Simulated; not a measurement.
TiAl₂: clamped-ion elastic tensor

Computed with an electronic-structure code, DFT PBE, scalar-relativistic, plane waves, PAW. Plane waves to 420 eV; Γ-centred k mesh 10×10×10; Fermi-Dirac smearing of 0.15 eV. No spin polarisation.

Relaxed structure:
```
CELL_PARAMETERS angstrom
1.96961 -6.08092 0.00000
1.96961 6.08092 0.00000
0.00000 0.00000 4.00393
ATOMIC_POSITIONS crystal
Ti 0.65610 0.34390 0.00000
Ti 0.34390 0.65610 0.00000
Al 0.00000 0.00000 0.00000
Al 0.82710 0.17290 0.50000
Al 0.17290 0.82710 0.50000
Al 0.50000 0.50000 0.50000
```

In a metal, frequencies and elastic constants depend on the k mesh and the smearing, soft modes and shear constants most.

(1) Give the clamped-ion elastic constants (GPa, Voigt order xx yy zz yz xz xy, on the axes of the cell above).

(2) And the moduli of a polycrystal (Hill averages)?

Results:

(1)
```
199.1  61.0  68.4   0.0   0.0   0.0
 61.0 205.8  63.1   0.0   0.0   0.0
 68.4  63.1 186.8   0.0   0.0   0.0
  0.0   0.0   0.0  95.1   0.0   0.0
  0.0   0.0   0.0   0.0  94.4   0.0
  0.0   0.0   0.0   0.0   0.0  83.6
```

(2) B = 108 GPa, G = 80 GPa, E = 193 GPa, ν = 0.20.

Cost: 1 run of about 5.2 core-minutes, on Intel Xeon Platinum 8488C (Sapphire Rapids) (shared hosts).